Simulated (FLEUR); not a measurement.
# Zn (P6_3/mmc) in FLEUR: a series of runs, part 2 of 2

FLEUR MaX-R8.1 (later development tree).

**3. Band structure, Wu-Cohen GGA**

File inp.xml:

```xml
<?xml version="1.0" encoding="UTF-8" standalone="no"?>
<fleurInput fleurInputVersion="0.39">
   <comment>
      Zn                                                                                                  
   </comment>
   <calculationSetup>
      <cutoffs Kmax="4.19" Gmax="13.0" GmaxXC="13.0" numbands="0"/>
      <scfLoop itmax="60" minDistance="0.00001" maxIterBroyd="15" imix="Anderson" alpha="0.05" precondParam="0.0" spinf="2.0" sdNocoIR="T"/>
      <coreElectrons ctail="T" frcor="F" kcrel="0" coretail_lmax="0"/>
      <xcFunctional name="wc" relativisticCorrections="F"/>
      <magnetism jspins="1"/>
      <soc l_soc="F" theta="0.0" phi="0.0" spav="F"/>
      <expertModes spex="0" secvar="F"/>
      <geometryOptimization l_f="F" forcealpha="1.0" forcemix="BFGS" epsdisp="0.00001" epsforce="0.00001"/>
      <ldaU l_linMix="F" mixParam="0.05" spinf="1.0"/>
   </calculationSetup>
   <cell>
      <bzIntegration valenceElectrons="40.0" mode="hist" fermiSmearingEnergy="0.00183747">
         <kPointListSelection listName="default-1"/>
         <!-- k-points included here -->
         <xi:include xmlns:xi="http://www.w3.org/2001/XInclude" href="kpts.xml"> </xi:include>
      </bzIntegration>
      <!-- symmetry operations included here -->
      <xi:include xmlns:xi="http://www.w3.org/2001/XInclude" href="sym.xml"> </xi:include>
      <bulkLattice scale="1.0">
         <bravaisMatrix>
            <row-1>    5.0455687526819997     0.0000000000000000     0.0000000000000000</row-1>
            <row-2>   -2.5227843763409998     4.3695907163551642     0.0000000000000000</row-2>
            <row-3>    0.0000000000000000     0.0000000000000000     9.3843799347635990</row-3>
         </bravaisMatrix>
      </bulkLattice>
   </cell>
   <atomSpecies>
      <species name="Zinc (Zn)" element="Zn" atomicNumber="30">
         <mtSphere radius="2.34" gridPoints="773" logIncrement="0.016"/>
         <atomicCutoffs lmax="9" lnonsphr="7"/>
         <electronConfig flipSpins="F">
            <coreConfig>(1s1/2) (2s1/2) (2p1/2) (2p3/2)</coreConfig>
            <valenceConfig>(3s1/2) (3p1/2) (3p3/2) (4s1/2) (3d3/2) (3d5/2)</valenceConfig>
         </electronConfig>
         <energyParameters s="4" p="4" d="3" f="4"/>
         <lo type="SCLO" l="0" n="3" eDeriv="0"/>
         <lo type="SCLO" l="1" n="3" eDeriv="0"/>
         <lo type="SCLO" l="1" n="3" eDeriv="1"/>
         <lo type="HELO" l="2" n="4" eDeriv="0"/>
         <lo type="HELO" l="2" n="4" eDeriv="1"/>
         <lo type="SCLO" l="3" n="4" eDeriv="2"/>
      </species>
   </atomSpecies>
   <atomGroups>
      <atomGroup species="Zinc (Zn)">
         <relPos label="                   1">-1.000/3.000 1.000/3.000 -1.000/4.000</relPos>
         <relPos label="                   2">1.000/3.000 -1.000/3.000 1.000/4.000</relPos>
         <force calculate="T" relaxXYZ="TTT"/>
      </atomGroup>
   </atomGroups>
   <output dos="F" band="F" slice="F">
      <checks vchk="F" cdinf="F"/>
      <bandDOS minEnergy="-.5*Htr" maxEnergy="0.5*Htr" sigma="0.015" storeEVData="T"/>
      <vacuumDOS vacdos="F" integ="F" star="F" nstars="0" locx1="0.0" locy1="0.0" locx2="0.0" locy2="0.0" nstm="0" tworkf="0.0"/>
      <unfoldingBand unfoldBand="F" supercellX="1" supercellY="1" supercellZ="1"/>
      <plotting iplot="0" polar="F">
         <plot TwoD="T" vec1="  1.0  0.0  0.0" vec2="  0.0  1.0  0.0" vec3="  0.0  0.0  1.0" zero="  0.0  0.0  0.0" file="plot"/>
      </plotting>
      <chargeDensitySlicing numkpt="0" minEigenval="0.0" maxEigenval="0.0" nnne="0" pallst="F"/>
      <specialOutput eonly="F"/>
      <moessbauerParams electricFieldGradient="T" isomerShift="T" coreHyperfine="T" valenceHyperfine="T"/>
      <magneticCircularDichroism mcd="F" energyLo="-10.0" energyUp="0.0"/>
   </output>
  <!-- We include the file relax.xml here to enable relaxations (see documentation) -->
  <xi:include xmlns:xi="http://www.w3.org/2001/XInclude" href="relax.xml"> <xi:fallback/> </xi:include>
</fleurInput>
```

File crystal.txt:

```
Zn
&input cartesian=F /
2.6700000000  0.0000000000  0.0000000000
-1.3350000000  2.3122878281  0.0000000000
0.0000000000  0.0000000000  4.9660000000
1.8897261246
1.0 1.0 1.0

2
30 0.6666666667  0.3333333333  0.7500000000
30 0.3333333333  0.6666666667  0.2500000000

&kpt div1=11 div2=11 div3=6 gamma=T /
```

File inp.xml (bands):

```
<?xml version="1.0" encoding="UTF-8" standalone="no"?>
<fleurInput fleurInputVersion="0.39">
   <comment>
      Zn                                                                                                  
   </comment>
   <calculationSetup>
      <cutoffs Kmax="4.19" Gmax="13.0" GmaxXC="13.0" numbands="0"/>
      <scfLoop itmax="60" minDistance="0.00001" maxIterBroyd="15" imix="Anderson" alpha="0.05" precondParam="0.0" spinf="2.0" sdNocoIR="T"/>
      <coreElectrons ctail="T" frcor="F" kcrel="0" coretail_lmax="0"/>
      <xcFunctional name="wc" relativisticCorrections="F"/>
      <magnetism jspins="1"/>
      <soc l_soc="F" theta="0.0" phi="0.0" spav="F"/>
      <expertModes spex="0" secvar="F"/>
      <geometryOptimization l_f="F" forcealpha="1.0" forcemix="BFGS" epsdisp="0.00001" epsforce="0.00001"/>
      <ldaU l_linMix="F" mixParam="0.05" spinf="1.0"/>
   </calculationSetup>
   <cell>
      <bzIntegration valenceElectrons="40.0" mode="hist" fermiSmearingEnergy="0.00183747">
         <kPointListSelection listName="path-1"/>
         <!-- k-points included here -->
         <xi:include xmlns:xi="http://www.w3.org/2001/XInclude" href="kpts.xml"> </xi:include>
      </bzIntegration>
      <!-- symmetry operations included here -->
      <xi:include xmlns:xi="http://www.w3.org/2001/XInclude" href="sym.xml"> </xi:include>
      <bulkLattice scale="1.0">
         <bravaisMatrix>
            <row-1>    5.0455687526819997     0.0000000000000000     0.0000000000000000</row-1>
            <row-2>   -2.5227843763409998     4.3695907163551642     0.0000000000000000</row-2>
            <row-3>    0.0000000000000000     0.0000000000000000     9.3843799347635990</row-3>
         </bravaisMatrix>
      </bulkLattice>
   </cell>
   <atomSpecies>
      <species name="Zinc (Zn)" element="Zn" atomicNumber="30">
         <mtSphere radius="2.34" gridPoints="773" logIncrement="0.016"/>
         <atomicCutoffs lmax="9" lnonsphr="7"/>
         <electronConfig flipSpins="F">
            <coreConfig>(1s1/2) (2s1/2) (2p1/2) (2p3/2)</coreConfig>
            <valenceConfig>(3s1/2) (3p1/2) (3p3/2) (4s1/2) (3d3/2) (3d5/2)</valenceConfig>
         </electronConfig>
         <energyParameters s="4" p="4" d="3" f="4"/>
         <lo type="SCLO" l="0" n="3" eDeriv="0"/>
         <lo type="SCLO" l="1" n="3" eDeriv="0"/>
         <lo type="SCLO" l="1" n="3" eDeriv="1"/>
         <lo type="HELO" l="2" n="4" eDeriv="0"/>
         <lo type="HELO" l="2" n="4" eDeriv="1"/>
         <lo type="SCLO" l="3" n="4" eDeriv="2"/>
      </species>
   </atomSpecies>
   <atomGroups>
      <atomGroup species="Zinc (Zn)">
         <relPos label="                   1">-1.000/3.000 1.000/3.000 -1.000/4.000</relPos>
         <relPos label="                   2">1.000/3.000 -1.000/3.000 1.000/4.000</relPos>
         <force calculate="T" relaxXYZ="TTT"/>
      </atomGroup>
   </atomGroups>
   <output dos="F" band="T" slice="F">
      <checks vchk="F" cdinf="F"/>
      <bandDOS minEnergy="-.5*Htr" maxEnergy="0.5*Htr" sigma="0.015" storeEVData="T"/>
      <vacuumDOS vacdos="F" integ="F" star="F" nstars="0" locx1="0.0" locy1="0.0" locx2="0.0" locy2="0.0" nstm="0" tworkf="0.0"/>
      <unfoldingBand unfoldBand="F" supercellX="1" supercellY="1" supercellZ="1"/>
      <plotting iplot="0" polar="F">
         <plot TwoD="T" vec1="  1.0  0.0  0.0" vec2="  0.0  1.0  0.0" vec3="  0.0  0.0  1.0" zero="  0.0  0.0  0.0" file="plot"/>
      </plotting>
      <chargeDensitySlicing numkpt="0" minEigenval="0.0" maxEigenval="0.0" nnne="0" pallst="F"/>
      <specialOutput eonly="F"/>
      <moessbauerParams electricFieldGradient="T" isomerShift="T" coreHyperfine="T" valenceHyperfine="T"/>
      <magneticCircularDichroism mcd="F" energyLo="-10.0" energyUp="0.0"/>
   </output>
  <!-- We include the file relax.xml here to enable relaxations (see documentation) -->
  <xi:include xmlns:xi="http://www.w3.org/2001/XInclude" href="relax.xml"> <xi:fallback/> </xi:include>
</fleurInput>
```

Potentials or basis: all-electron, FLAPW.

The run is started by

```sh
$ inpgen -f crystal.txt -profile fastHighL
$ # inp.xml edited to the form shown
$ fleur_MPI
$ fleur_MPI   # second run, on inp.xml (bands)
```

Run time: 30 s. Hardware: 1 thread of Arm Neoverse V1, shared host; peak memory 0.06 GiB.

It converged, with:

| Quantity | Value |
| --- | --- |
| Free energy | -97725.4147 eV |
| Band gap along the path | none (metal or under the smearing width) |
| Valence electrons inside the program's atomic spheres | Zn 18.81 (radii Zn 2.34 bohr) |

Levels at the corners of the path, in eV from the Fermi level:
```csv
point,band 17,band 18,band 19,band 20,band 21,band 22,band 23,band 24
Γ,-7.11,-6.91,-6.91,-3.47,-2.94,13.51,17.12,17.36
M,-6.72,-6.71,-2.67,-2.03,2.68,3.64,4.11,5.83
K,-7.00,-7.00,0.13,0.13,0.31,5.05,6.10,6.10
Γ,-7.11,-6.91,-6.91,-3.47,-2.94,13.51,17.12,17.36
A,-6.99,-6.99,-6.99,-6.99,4.64,4.64,18.62,18.62
L,-6.71,-6.71,-1.71,-1.71,0.22,0.22,10.11,10.11
H,-6.92,-6.92,1.09,1.09,1.95,1.95,2.20,2.20
A,-6.99,-6.99,-6.99,-6.99,4.64,4.64,18.62,18.62
L,-6.71,-6.71,-1.71,-1.71,0.22,0.22,10.11,10.11
M,-6.72,-6.71,-2.67,-2.03,2.68,3.64,4.11,5.83
K,-7.00,-7.00,0.13,0.13,0.31,5.05,6.10,6.10
H,-6.92,-6.92,1.09,1.09,1.95,1.95,2.20,2.20
```

Core levels (eV from the Fermi level):
| atom | levels |
| --- | --- |
| 1 Zn | 1s1/2 -9518.1, 2s1/2 -1154.8, 2p1/2 -1017.1, 2p3/2 -993.2 |
| 2 Zn | 1s1/2 -9518.1, 2s1/2 -1154.8, 2p1/2 -1017.1, 2p3/2 -993.2 |

**4. Equation of state, Wu-Cohen GGA, 14.41 Å³/atom (volume scaled by 0.94)**

inp.xml: that of step 3 with these lines changed.

```diff
@@ -6,3 +6,3 @@
    <calculationSetup>
-      <cutoffs Kmax="4.19" Gmax="13.0" GmaxXC="13.0" numbands="0"/>
+      <cutoffs Kmax="4.32" Gmax="13.4" GmaxXC="13.4" numbands="0"/>
       <scfLoop itmax="60" minDistance="0.00001" maxIterBroyd="15" imix="Anderson" alpha="0.05" precondParam="0.0" spinf="2.0" sdNocoIR="T"/>
@@ -24,3 +24,3 @@
       <xi:include xmlns:xi="http://www.w3.org/2001/XInclude" href="sym.xml"> </xi:include>
-      <bulkLattice scale="1.0">
+      <bulkLattice scale="0.9795861087">
          <bravaisMatrix>
@@ -34,3 +34,3 @@
       <species name="Zinc (Zn)" element="Zn" atomicNumber="30">
-         <mtSphere radius="2.34" gridPoints="773" logIncrement="0.016"/>
+         <mtSphere radius="2.27" gridPoints="773" logIncrement="0.016"/>
          <atomicCutoffs lmax="9" lnonsphr="7"/>
```

The run is started by

```sh
$ inpgen -f crystal.txt -profile fastHighL
$ # inp.xml edited to the form shown
$ fleur_MPI
```

Run time: 28 s. Hardware: 1 thread of Arm Neoverse V1, shared host; peak memory 0.08 GiB.

The run converged. Its results:

```
Free energy                                           : -97725.4494 eV
Band gap on the k mesh                                : none (metal or under the smearing width)
Valence electrons inside the program's atomic spheres : Zn 18.72 (radii Zn 2.27 bohr)
```

**5. Equation of state, Wu-Cohen GGA, 14.72 Å³/atom (volume scaled by 0.96)**

inp.xml: that of step 4 with these lines changed.

```diff
@@ -24,3 +24,3 @@
       <xi:include xmlns:xi="http://www.w3.org/2001/XInclude" href="sym.xml"> </xi:include>
-      <bulkLattice scale="0.9795861087">
+      <bulkLattice scale="0.9864848297">
          <bravaisMatrix>
```

The run is started by

```sh
$ inpgen -f crystal.txt -profile fastHighL
$ # inp.xml edited to the form shown
$ fleur_MPI
```

It took 29 s on 1 thread of Arm Neoverse V1, shared host; peak memory 0.09 GiB.

The run converged. Its results:

```
Free energy                                           : -97725.4433 eV
Band gap on the k mesh                                : none (metal or under the smearing width)
Valence electrons inside the program's atomic spheres : Zn 18.70 (radii Zn 2.27 bohr)
```

**6. Equation of state, Wu-Cohen GGA, 15.33 Å³/atom**

inp.xml: that of step 5 with these lines changed.

```diff
@@ -24,3 +24,3 @@
       <xi:include xmlns:xi="http://www.w3.org/2001/XInclude" href="sym.xml"> </xi:include>
-      <bulkLattice scale="0.9864848297">
+      <bulkLattice scale="1.0000000000">
          <bravaisMatrix>
```

Potentials or basis: all-electron, FLAPW.

The run is started by

```sh
$ inpgen -f crystal.txt -profile fastHighL
$ # inp.xml edited to the form shown
$ fleur_MPI
```

Run time: 31 s. Hardware: 1 thread of Arm Neoverse V1, shared host; peak memory 0.09 GiB.

Results (log left out):

* Free energy: -97725.4131 eV
* Band gap on the k mesh: none (metal or under the smearing width)
* Valence electrons inside the program's atomic spheres: Zn 18.67 (radii Zn 2.27 bohr)

**7. Equation of state, Wu-Cohen GGA, 15.94 Å³/atom (volume scaled by 1.04)**

inp.xml: that of step 6 with these lines changed.

```diff
@@ -24,3 +24,3 @@
       <xi:include xmlns:xi="http://www.w3.org/2001/XInclude" href="sym.xml"> </xi:include>
-      <bulkLattice scale="1.0000000000">
+      <bulkLattice scale="1.0131594038">
          <bravaisMatrix>
```

The run is started by

```sh
$ inpgen -f crystal.txt -profile fastHighL
$ # inp.xml edited to the form shown
$ fleur_MPI
```

It took 32 s on 1 thread of Arm Neoverse V1, shared host; peak memory 0.09 GiB.

The run converged. Its results:

```yaml
Free_energy: -97725.3638 eV
Band_gap_on_the_k_mesh: none (metal or under the smearing width)
Valence_electrons_inside_the_program's_atomic_spheres: Zn 18.64 (radii Zn 2.27 bohr)
```

**8. Equation of state, Wu-Cohen GGA, 16.25 Å³/atom (volume scaled by 1.06)**

inp.xml: that of step 7 with these lines changed.

```diff
@@ -24,3 +24,3 @@
       <xi:include xmlns:xi="http://www.w3.org/2001/XInclude" href="sym.xml"> </xi:include>
-      <bulkLattice scale="1.0131594038">
+      <bulkLattice scale="1.0196128224">
          <bravaisMatrix>
```

The run is started by

```sh
$ inpgen -f crystal.txt -profile fastHighL
$ # inp.xml edited to the form shown
$ fleur_MPI
```

Wall time 33 s (1 thread of Arm Neoverse V1, shared host); peak memory 0.09 GiB.

The run converged. Its results:

```
Free energy                                           : -97725.3334 eV
Band gap on the k mesh                                : none (metal or under the smearing width)
Valence electrons inside the program's atomic spheres : Zn 18.62 (radii Zn 2.27 bohr)
```

**9. Equation of state, Wu-Cohen GGA**

Potentials or basis: all-electron, FLAPW.

No new run: the results of the series are fitted here.

What came out:

```
Equilibrium volume                        : 14.30 Å³/atom (rough: see the caveat)
Bulk modulus at fixed shape and positions : 92 GPa (rough)
```

Energy against volume, from the lowest point:
```
volume (Å³/atom)  energy (meV/atom)
          14.410               0.00
          14.716               3.03
          15.330              18.14
          15.943              42.81
          16.249              58.01
```

Caveat: the minimum lies near or beyond the end of the volumes run; the cell was scaled at fixed shape and fractional positions, which overstates the stiffness of a crystal with free parameters, most of all of layers and chains.
